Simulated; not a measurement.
Be12Pd: field gradients at two levels of theory

Cell: a computed structure from the Materials Project (it need not be an observed phase), taken as it stands.

```cif
data_Be12Pd
_symmetry_space_group_name_H-M 'I4/mmm'
_symmetry_Int_Tables_number 139
_cell_length_a 7.2732
_cell_length_b 7.2732
_cell_length_c 4.1822
_cell_angle_alpha 90.000
_cell_angle_beta 90.000
_cell_angle_gamma 90.000
loop_
_atom_site_label
_atom_site_type_symbol
_atom_site_symmetry_multiplicity
_atom_site_Wyckoff_symbol
_atom_site_fract_x
_atom_site_fract_y
_atom_site_fract_z
Be1 Be 8 f 0.2500 0.2500 0.7500
Be5 Be 8 i 0.0000 0.6518 0.0000
Be9 Be 8 j 0.0000 0.2255 0.5000
Pd Pd 2 a 0.0000 0.0000 0.0000
```

One atom of each set is listed; the run and its k-mesh use a cell of 13 atoms with edges of 5.55, 5.55, 5.55 Å.

First run. All values are calculated (DFT, PBE, plane waves and PAW, scalar-relativistic, 420 eV cutoff, Γ-centred 8×8×8 k-points, Fermi–Dirac smearing 0.05 eV), not measured.

| site | V_zz (10²¹ V/m²) | η |
| --- | --- | --- |
| Be1 | 0.42 | 0.09 |
| Be5 | -0.15 | 0.14 |
| Be9 | -0.30 | 0.96 |
| Pd | 1.65 | 0.00 |

Second run. The same atoms and settings, except that spin–orbit coupling is included (fully relativistic PAW files) and the mesh is 9×9×9.

Q: Given the first result, estimate the second.

A: 

```json
{"site": "Be1", "V_zz": "0.42", "η": "0.08", "change of V_zz": "0.00"}
{"site": "Be5", "V_zz": "-0.15", "η": "0.20", "change of V_zz": "0.00"}
{"site": "Be9", "V_zz": "-0.30", "η": "0.99", "change of V_zz": "0.00"}
{"site": "Pd", "V_zz": "1.35", "η": "0.00", "change of V_zz": "-0.30"}
```

The largest change of V_zz is on Pd, from 1.65 to 1.35.

With these PAW files V_zz is typically within 2 to 3 % of all-electron values, but misses above 10 % occur on Pd.

Cost: of two timed runs behind this (inputs of 13 atoms), the shorter took 18 s of wall time and the longer 3.4 min, on one thread of Arm Neoverse V1. Launch command: `dft run input.yaml --threads 1 --pin off --max-ram 2560MiB --backend cpu --events-out ev --progress --plain --runs-dir out`. The hosts were shared, so the times are rough. The program was a development build.
